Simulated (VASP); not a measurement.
Runs of VASP 6.6.1 on GaAgSe2. Symmetry: I-42d, No. 122, tetragonal system. Conventional cell: a = 5.992 Å, b = 5.992 Å, c = 10.883 Å, α = 90.00°, β = 90.00°, γ = 90.00°. Ag (site symmetry -4) is surrounded by 4 Se at 2.66 Å. Around Se (site symmetry 2) lie 2 Ga at 2.39 Å and 2 Ag at 2.66 Å. Ga (site symmetry -4) is surrounded by 4 Se at 2.39 Å. 

| task | level | potentials or basis | U | cell | k mesh | cutoff (eV) | smearing | supercell matrix | temperature | other keys | mesh quality | gap on the mesh (eV) | pressure (GPa) | largest force (eV/Å) |
| --- | --- | --- | --- | --- | --- | --- | --- | --- | --- | --- | --- | --- | --- | --- |
| optical spectrum | vdW-DF2 | VASP PAW PBE potentials, release 64 (Ag, Se, Ga_h) | - | volume scaled by 1.04 | 6 × 6 × 6 | 900 | tetrahedron | - | - | - | not flagged | (a) | 5.9 | 0.49 |
| single point | LDA | VASP PAW LDA potentials, release 64 (Ag_GW, Se_GW, Ga_d_GW) | - | as given | 6 × 6 × 6 | 550 | gaussian 0.1 eV | - | - | - | not flagged | 0.32 | -2.1 | 0.67 |
| single point | LDA | VASP PAW LDA potentials, release 64 (Se_GW, Ag_GW, Ga_d_GW) | - | as given | 6 × 6 × 6 | 550 | gaussian 0.1 eV | - | - | - | not flagged | 0.32 | -2.0 | 0.67 |
| density of states | MS2 | VASP PAW PBE potentials, release 64 (Ag, Se, Ga_d) | - | as given | 6 × 6 × 6 | 520 | tetrahedron | - | - | - | not flagged | (c) | (b) | 0.42 |

Alike in all rows: no spin polarisation.

Task: Estimate the missing entries.

Result: (a) 0.23; (b) 0.7; (c) 0.84.

Caveats: the PAW data sets were made with another functional, which shifts forces and pressure a little (some runs); spectra need much finer meshes, so this one isn't converged (some runs); independent-particle spectra lack excitons (some runs).

A k mesh can miss the band edges, and the runs leave out spin-orbit coupling on Ag, Ga, Se.

Runs at the PBE level aren't shown here.

Time and hardware: 4 timed runs behind this (inputs of 8 atoms) took 3.4 to 17 min of wall time each, on one MPI rank of Intel Xeon 6975P-C (Granite Rapids). Launch command of the longest: `mpirun -np 1 vasp_std > vasp.out`. The hosts were shared with other jobs, which can slow a run.
